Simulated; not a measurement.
**Straining NbRh**

Level of theory: DFT PBEsol, scalar-relativistic, plane waves, PAW. Run with 420 eV cutoff, 12×18×12 k-mesh, Gaussian smearing of 0.10 eV, no spin polarisation.

The relaxed crystal:

```
CELL_PARAMETERS angstrom
4.51700 0.00000 0.00000
0.00000 2.80298 0.00000
0.00000 0.00000 4.86426
ATOMIC_POSITIONS crystal
Nb 0.25000 0.00000 0.19509
Nb 0.75000 0.00000 0.80491
Rh 0.25000 0.50000 0.68668
Rh 0.75000 0.50000 0.31332
```

Deformation: biaxial strain in the a-b plane, with the length and tilt of c and the atoms relaxed, all within the symmetry that the strain leaves. Energies are extrapolated to zero smearing. On this cell's mesh the reference holds a stress of up to 0.31 GPa.

Task: Give the structure at -1.5 %.

Result:
```
CELL_PARAMETERS angstrom
4.44925 0.00000 0.00000
0.00000 2.76093 0.00000
0.00000 0.00000 4.92775
ATOMIC_POSITIONS crystal
Nb 0.25000 0.00000 0.19179
Nb 0.75000 0.00000 0.80821
Rh 0.25000 0.50000 0.68376
Rh 0.75000 0.50000 0.31624
```
Space group Pmma (51), 9.5 meV/atom over the relaxed crystal.

Wall times with 4 atoms in the input, where recorded: PBEsol single point, 44 s; PBEsol cell relaxation (6 runs), 3.6 to 6.2 min each. They ran on one thread of Arm Neoverse V1. The times give a sense of scale, and aren't a controlled comparison. The hosts were shared, and the program was a development build.
